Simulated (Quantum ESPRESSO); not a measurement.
# BAs (F-43m): phonons against volume, part 3 of 8

Wanted: mode Grüneisen parameters of BAs and a free-energy fit over volumes.

Measurements to reproduce:
- volume expansion coefficient 11.55 1e-6/K near room temperature (given in “Basic Physical Properties of Cubic Boron Arsenide (three times its linear coefficient)”, 2019, arxiv:1911.11281)
- volume expansion coefficient 10.8 1e-6/K near room temperature (given in “Thermal expansion coefficients of high thermal conducting BAs and BP materials (three times its linear coefficient)”, 2019, arxiv:1906.04101)

Quantum ESPRESSO 7.5; DFT LDA, scalar-relativistic, plane waves, GBRV ultrasoft pseudopotentials.

So far. Step 2 (A first coarse run): The start is under -2.5 GPa at this level and looks like an insulator or semiconductor on this mesh. Step 3 (Relaxation): After the last step pw.x solved the final cell once more on a basis chosen for it, which moves the energy without moving the atoms.

## (4) Self-consistent run

A tight ground state at this cell gives the energy of this member; its pressure is the stress at this cutoff, which can carry an offset from the finite basis.

The input, scf.in:

```
&CONTROL
  calculation = 'scf'
  prefix      = 'x'
  outdir      = './tmp'
  pseudo_dir  = './pseudo'
  tprnfor     = .true.
  tstress     = .true.
/
&SYSTEM
  ibrav       = 0
  nat         = 2
  ntyp        = 2
  ecutwfc     = 40.0
  ecutrho     = 240.0
  occupations = 'fixed'
  nbnd        = 6
/
&ELECTRONS
  conv_thr         = 1.0d-12
  mixing_beta      = 0.7
  electron_maxstep = 100
/
ATOMIC_SPECIES
 B      10.8100  B.upf
 As     74.9216  As.upf
CELL_PARAMETERS angstrom
     0.000000000    2.374283757    2.374283757
     2.374283757    0.000000000    2.374283757
     2.374283757    2.374283757    0.000000000
ATOMIC_POSITIONS crystal
 B      0.000000000   0.000000000   0.000000000
 As     0.250000000   0.250000000   0.250000000
K_POINTS automatic
 8 8 8 0 0 0
```

On the command line:

```bash
$ OMP_NUM_THREADS=1 mpirun -n 8 pw.x -nk 8 -in scf.in > scf.out
```

The log of the run:

```text
[banner, memory and clock lines left out]
Program PWSCF v.7.5

     Message from routine setup:
     using ibrav=0 with symmetry is DISCOURAGED, use correct ibrav instead

     G-vector sticks info

     bravais-lattice index     =            0
     lattice parameter (alat)  =       6.3452  a.u.
     unit-cell volume          =     180.6444 (a.u.)^3
     number of atoms/cell      =            2
     number of atomic types    =            2
     number of electrons       =         8.00
     number of Kohn-Sham states=            6
     kinetic-energy cutoff     =      40.0000  Ry
     charge density cutoff     =     240.0000  Ry
     scf convergence threshold =      1.0E-12
     mixing beta               =       0.7000
     number of iterations used =            8  plain     mixing
     Exchange-correlation= SLA  PZ   NOGX NOGC
                           (   1   1   0   0   0   0   0)

     celldm(1)=   6.345217  celldm(2)=   0.000000  celldm(3)=   0.000000
     celldm(4)=   0.000000  celldm(5)=   0.000000  celldm(6)=   0.000000

     crystal axes: (cart. coord. in units of alat)
               a(1) = (   0.000000   0.707107   0.707107 )
               a(2) = (   0.707107   0.000000   0.707107 )
               a(3) = (   0.707107   0.707107   0.000000 )

     reciprocal axes: (cart. coord. in units 2 pi/alat)
               b(1) = ( -0.707107  0.707107  0.707107 )
               b(2) = (  0.707107 -0.707107  0.707107 )
               b(3) = (  0.707107  0.707107 -0.707107 )

     PseudoPot. # 1 for B  read from file:
     ./pseudo/B.upf
     Pseudo is Ultrasoft + core correction, Zval =  3.0
     Using radial grid of  781 points,  4 beta functions with:
                l(1) =   0
                l(2) =   0
                l(3) =   1
                l(4) =   1
     Q(r) pseudized with  8 coefficients,  rinner =    1.100   1.100   1.100

     PseudoPot. # 2 for As read from file:
     ./pseudo/As.upf
     Pseudo is Ultrasoft + core correction, Zval =  5.0
     Using radial grid of  875 points,  6 beta functions with:
                l(1) =   0
                l(2) =   0
                l(3) =   1
                l(4) =   1
                l(5) =   2
                l(6) =   2
     Q(r) pseudized with  8 coefficients,  rinner =    1.300   1.300   1.300
                                                       1.300   1.300

     atomic species   valence    mass     pseudopotential
     B                 3.00    10.81000     B ( 1.00)
     As                5.00    74.92160     As( 1.00)

     24 Sym. Ops. (no inversion) found

   Cartesian axes

     site n.     atom                  positions (alat units)
         1        B      tau(   1) = (   0.0000000   0.0000000   0.0000000  )
         2        As     tau(   2) = (   0.3535534   0.3535534   0.3535534  )

     number of k points=    29
                       cart. coord. in units 2pi/alat
        k(    1) = (   0.0000000   0.0000000   0.0000000), wk =   0.0039062
        k(    2) = (   0.0883883   0.0883883  -0.0883883), wk =   0.0312500
        k(    3) = (   0.1767767   0.1767767  -0.1767767), wk =   0.0312500
        k(    4) = (   0.2651650   0.2651650  -0.2651650), wk =   0.0312500
        k(    5) = (  -0.3535534  -0.3535534   0.3535534), wk =   0.0156250
        k(    6) = (   0.1767767   0.0000000   0.0000000), wk =   0.0234375
        k(    7) = (   0.2651650   0.0883883  -0.0883883), wk =   0.0937500
        k(    8) = (   0.3535534   0.1767767  -0.1767767), wk =   0.0937500
        k(    9) = (  -0.2651650  -0.4419417   0.4419417), wk =   0.0937500
        k(   10) = (  -0.1767767  -0.3535534   0.3535534), wk =   0.0937500
        k(   11) = (  -0.0883883  -0.2651650   0.2651650), wk =   0.0937500
        k(   12) = (   0.0000000  -0.1767767   0.1767767), wk =   0.0468750
        k(   13) = (   0.3535534   0.0000000   0.0000000), wk =   0.0234375
        k(   14) = (   0.4419417   0.0883883  -0.0883883), wk =   0.0937500
        k(   15) = (  -0.1767767  -0.5303301   0.5303301), wk =   0.0937500
        k(   16) = (  -0.0883883  -0.4419417   0.4419417), wk =   0.0937500
[...]
k(   22) = (   0.3535534   0.1767767   0.0000000), wk =   0.0937500
        k(   23) = (  -0.2651650  -0.4419417   0.6187184), wk =   0.1875000
        k(   24) = (  -0.1767767  -0.3535534   0.5303301), wk =   0.0937500
        k(   25) = (  -0.1767767  -0.5303301   0.7071068), wk =   0.0937500
        k(   26) = (  -0.0883883  -0.4419417   0.6187184), wk =   0.1875000
        k(   27) = (   0.0000000  -0.3535534   0.5303301), wk =   0.0937500
        k(   28) = (  -0.7071068   0.1767767  -0.0000000), wk =   0.0468750
        k(   29) = (  -0.7071068   0.3535534   0.0000000), wk =   0.0234375

     Dense  grid:    11311 G-vectors     FFT dimensions: (  32,  32,  32)

     Smooth grid:     6183 G-vectors     FFT dimensions: (  25,  25,  25)

     Initial potential from superposition of free atoms

     starting charge       7.9996, renormalised to       8.0000
     Starting wfcs are    8 randomized atomic wfcs

     per-process dynamical memory:    14.6 Mb

     Self-consistent Calculation

     iteration #  1     ecut=    40.00 Ry     beta= 0.70
     Davidson diagonalization with overlap
     ethr =  1.00E-02,  avg # of iterations =  2.6

     total energy              =     -46.14802508 Ry
     estimated scf accuracy    <       0.15158428 Ry

     iteration #  2     ecut=    40.00 Ry     beta= 0.70
     Davidson diagonalization with overlap
     ethr =  1.89E-03,  avg # of iterations =  2.2

     total energy              =     -46.18528167 Ry
     estimated scf accuracy    <       0.03746470 Ry

     iteration #  3     ecut=    40.00 Ry     beta= 0.70
     Davidson diagonalization with overlap
     ethr =  4.68E-04,  avg # of iterations =  1.7

     total energy              =     -46.19158244 Ry
     estimated scf accuracy    <       0.00046814 Ry

     iteration #  4     ecut=    40.00 Ry     beta= 0.70
     Davidson diagonalization with overlap
     ethr =  5.85E-06,  avg # of iterations =  6.7

     total energy              =     -46.19204120 Ry
     estimated scf accuracy    <       0.00029968 Ry

     iteration #  5     ecut=    40.00 Ry     beta= 0.70
     Davidson diagonalization with overlap
     ethr =  3.75E-06,  avg # of iterations =  2.0

     total energy              =     -46.19211852 Ry
     estimated scf accuracy    <       0.00000430 Ry

     iteration #  6     ecut=    40.00 Ry     beta= 0.70
     Davidson diagonalization with overlap
     ethr =  5.38E-08,  avg # of iterations =  4.9

     total energy              =     -46.19212342 Ry
     estimated scf accuracy    <       0.00000016 Ry

     iteration #  7     ecut=    40.00 Ry     beta= 0.70
     Davidson diagonalization with overlap
     ethr =  2.01E-09,  avg # of iterations =  5.0

     total energy              =     -46.19212375 Ry
     estimated scf accuracy    <       0.00000009 Ry

     iteration #  8     ecut=    40.00 Ry     beta= 0.70
     Davidson diagonalization with overlap
     ethr =  1.11E-09,  avg # of iterations =  3.0

     total energy              =     -46.19212361 Ry
     estimated scf accuracy    <       0.00000029 Ry

     iteration #  9     ecut=    40.00 Ry     beta= 0.70
     Davidson diagonalization with overlap
     ethr =  1.11E-09,  avg # of iterations =  1.0

     total energy              =     -46.19212361 Ry
     estimated scf accuracy    <       0.00000001 Ry

     iteration # 10     ecut=    40.00 Ry     beta= 0.70
     Davidson diagonalization with overlap
     ethr =  1.66E-10,  avg # of iterations =  2.9

     total energy              =     -46.19212361 Ry
     estimated scf accuracy    <          1.2E-09 Ry

     iteration # 11     ecut=    40.00 Ry     beta= 0.70
     Davidson diagonalization with overlap
     ethr =  1.50E-11,  avg # of iterations =  4.7

     total energy              =     -46.19212361 Ry
     estimated scf accuracy    <          7.2E-10 Ry

     iteration # 12     ecut=    40.00 Ry     beta= 0.70
     Davidson diagonalization with overlap
     ethr =  8.95E-12,  avg # of iterations =  1.7

     total energy              =     -46.19212361 Ry
     estimated scf accuracy    <          7.5E-11 Ry

     iteration # 13     ecut=    40.00 Ry     beta= 0.70
     Davidson diagonalization with overlap
     ethr =  9.43E-13,  avg # of iterations =  3.9

     total energy              =     -46.19212361 Ry
     estimated scf accuracy    <          6.6E-12 Ry

     iteration # 14     ecut=    40.00 Ry     beta= 0.70
     Davidson diagonalization with overlap
     ethr =  1.00E-13,  avg # of iterations =  3.1

     total energy              =     -46.19212361 Ry
     estimated scf accuracy    <          5.3E-12 Ry

     iteration # 15     ecut=    40.00 Ry     beta= 0.70
     Davidson diagonalization with overlap
     ethr =  1.00E-13,  avg # of iterations =  2.1

     total energy              =     -46.19212361 Ry
     estimated scf accuracy    <          2.3E-11 Ry

     iteration # 16     ecut=    40.00 Ry     beta= 0.70
     Davidson diagonalization with overlap
     ethr =  1.00E-13,  avg # of iterations =  2.2

     End of self-consistent calculation

          k = 0.0000 0.0000 0.0000 (   749 PWs)   bands (ev):

    -6.9475   8.6117   8.6117   8.6117  11.9024  11.9024

          k = 0.0884 0.0884-0.0884 (   779 PWs)   bands (ev):

    -6.6883   6.6341   8.1658   8.1658  12.0591  12.4906

          k = 0.1768 0.1768-0.1768 (   778 PWs)   bands (ev):

    -5.9331   3.6253   7.4471   7.4471  11.7663  13.2935

          k = 0.2652 0.2652-0.2652 (   769 PWs)   bands (ev):

    -4.8103   1.0106   6.9444   6.9444  11.5048  13.4549

          k =-0.3536-0.3536 0.3536 (   778 PWs)   bands (ev):

    -4.0334  -0.2784   6.7707   6.7707  11.4126  13.3959

          k = 0.1768 0.0000 0.0000 (   777 PWs)   bands (ev):

    -6.6014   7.1886   7.4256   7.4256  11.1678  13.4641

          k = 0.2652 0.0884-0.0884 (   781 PWs)   bands (ev):

    -6.0088   4.6220   6.6747   6.9622  11.4322  13.6418

          k = 0.3536 0.1768-0.1768 (   783 PWs)   bands (ev):

    -4.9869   1.9286   6.1703   6.2653  11.8064  13.6492

          k =-0.2652-0.4419 0.4419 (   773 PWs)   bands (ev):

    -3.9434   0.0769   5.5510   6.2776  11.8884  13.5928

          k =-0.1768-0.3536 0.3536 (   778 PWs)   bands (ev):

    -4.2310   0.5339   5.2843   6.6911  12.1185  13.7330

          k =-0.0884-0.2652 0.2652 (   781 PWs)   bands (ev):

    -5.3677   2.7873   5.4583   7.4034  12.4362  13.4756

          k = 0.0000-0.1768 0.1768 (   775 PWs)   bands (ev):

    -6.2622   5.3388   6.3168   8.1254  12.5060  12.6436

          k = 0.3536 0.0000 0.0000 (   769 PWs)   bands (ev):

    -5.5852   4.5357   5.8600   5.8600  10.2182  13.1453

          k = 0.4419 0.0884-0.0884 (   775 PWs)   bands (ev):

    -4.7109   2.6640   4.8986   5.3936  10.5939  12.7868

          k =-0.1768-0.5303 0.5303 (   768 PWs)   bands (ev):

    -3.6315   0.8533   3.8018   5.3844  10.9542  14.4918

          k =-0.0884-0.4419 0.4419 (   773 PWs)   bands (ev):

    -3.4068   0.5625   3.1616   5.8278  11.3980  15.6783

          k = 0.0000-0.3536 0.3536 (   784 PWs)   bands (ev):

[...]
k = 0.5303-0.0000 0.0000 (   777 PWs)   bands (ev):

[...]
k =-0.0884-0.6187 0.6187 (   766 PWs)   bands (ev):

[...]
k = 0.0000-0.5303 0.5303 (   762 PWs)   bands (ev):

[...]
k =-0.7071 0.0000 0.0000 (   774 PWs)   bands (ev):

[...]
k = 0.3536 0.1768 0.0000 (   776 PWs)   bands (ev):

[...]
k =-0.2652-0.4419 0.6187 (   775 PWs)   bands (ev):

[...]
k =-0.1768-0.3536 0.5303 (   764 PWs)   bands (ev):

[...]
k =-0.1768-0.5303 0.7071 (   763 PWs)   bands (ev):

    -3.7788   1.5509   3.8917   4.6579  11.3556  12.4638

          k =-0.0884-0.4419 0.6187 (   762 PWs)   bands (ev):

    -2.9262   0.6449   2.9243   4.3895  12.0060  14.3224

          k = 0.0000-0.3536 0.5303 (   769 PWs)   bands (ev):

    -3.2191   0.9437   2.6824   4.9237  12.5629  14.9092

          k =-0.7071 0.1768-0.0000 (   770 PWs)   bands (ev):

    -2.6497   0.3009   3.7032   3.8109  11.4812  11.5403

          k =-0.7071 0.3536 0.0000 (   772 PWs)   bands (ev):

    -2.5610   0.5911   2.9964   3.2886  13.8316  14.6212

     highest occupied, lowest unoccupied level (ev):     8.6117    9.7314

!    total energy              =     -46.19212361 Ry
     estimated scf accuracy    <          7.9E-13 Ry

     The total energy is the sum of the following terms:
     one-electron contribution =       6.79393331 Ry
     hartree contribution      =       1.23145662 Ry
     xc contribution           =     -34.16474167 Ry
     ewald contribution        =     -20.05277187 Ry

     convergence has been achieved in  16 iterations

     Forces acting on atoms (cartesian axes, Ry/au):

     atom    1 type  1   force =    -0.00000000   -0.00000000   -0.00000000
     atom    2 type  2   force =     0.00000000    0.00000000    0.00000000

     Total force =     0.000000     Total SCF correction =     0.000000

     Computing stress (Cartesian axis) and pressure

          total   stress  (Ry/bohr**3)                   (kbar)     P=       -0.50
  -0.00000337  -0.00000000  -0.00000000           -0.50       -0.00       -0.00
  -0.00000000  -0.00000337  -0.00000000           -0.00       -0.50       -0.00
  -0.00000000  -0.00000000  -0.00000337           -0.00       -0.00       -0.50

     XML data file, charge density, pseudopotentials, collected wavefunctions
```

Run time: 1.7 s. Hardware: 8 MPI ranks of Arm Neoverse V1, shared host.

Numbers from this step:

- pressure: -0.05000 GPa
- gap on the k-mesh: 1.120 eV

On a basis chosen for the relaxed cell the pressure is -0.050 GPa, small enough for phonons.

(Part 3 of 8 ends here.)

[Logs are printed without paths, hosts, clocks, repeated set-up lines and the standing remarks that a program may print on its own settings, such as how far it seeks lower states.]

[Hosts, paths, dates, database ids (printed as entryN), source tags and the programs' standing remarks are cut or masked in the printed files.]

[A step with changed settings may run another functional than the one named; its input shows which.]

[Of the runs on displaced cells, only some may be shown.]
